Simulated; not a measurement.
## One structure, 3 elements: ZnS, CdS, HgS

Plane-wave DFT with scalar-relativistic PAW potentials, cutoff 420 eV, Γ-centred meshes chosen by cell and gap, Gaussian smearing with energies taken to zero width. Every cell was relaxed (cell and atoms) in a run of its own, within the symmetry of its start. Functional: PBEsol.

All members share space group P6_3mc and the same sites; only the element on one set of sites changes (Zn, Cd, Hg). Members needn't be the stable form of their composition. Energies over the elements, where given, are against the elements' standard states in the same functional (H₂, N₂, O₂ and halogens uncorrected, Hg as a solid). The first member:

Space group P6_3mc (No. 186). a = 3.782 Å, b = 3.782 Å, c = 6.207 Å, α = 90.00°, β = 90.00°, γ = 120.00°
| atom | site | symmetry | x | y | z |
| --- | --- | --- | --- | --- | --- |
| Zn | 2b | 3m. | 0.3333 | 0.6667 | 0.0004 |
| S | 2b | 3m. | 0.3333 | 0.6667 | 0.3746 |

```csv
compound,V (Å³/atom),a (Å),c (Å),gap on mesh (eV),energy over elements (eV/atom)
ZnS,19.22,3.782,6.207,2.16,-0.820
HgS,25.36,4.157,6.779,0.00,-0.184
```

**Question.** Predict the member with Cd.

**Answer.** V (Å³/atom) 24.71, a (Å) 4.124, c (Å) 6.708, gap on mesh (eV) 1.09, energy over elements (eV/atom) -0.638. Interpolating linearly in period between Zn and Hg would give 22.29 Å³/atom (9.8 % too small), with -0.502 eV/atom over the elements. Over the whole series the volume grows at each step down the group; a gap opens only for Zn, Cd (gaps under about 0.1 eV aren't resolved; a zero can be real, or an error of the semilocal functional, which closes small gaps); binding against the elements weakens. Hg is hardly larger than Cd here (25.36 against 24.71 Å³/atom), as one expects from the lanthanide contraction and relativistic shrinking of 6s.

Spin-orbit coupling is left out, which matters for the bands of heavy elements.

Timing: 7 timed runs behind this took 0.83 s to 1.8 min of wall time each (median 3.4 s), on 1 to 8 threads of AMD EPYC 9R45 (Zen 5) or Arm Neoverse V1 (where recorded). Launch command of the longest: `dft run input.yaml --threads 1 --pin off --max-ram 2560MiB --backend cpu --events-out ev --progress --plain --runs-dir out`. Some hosts were shared, and the program was a development build.
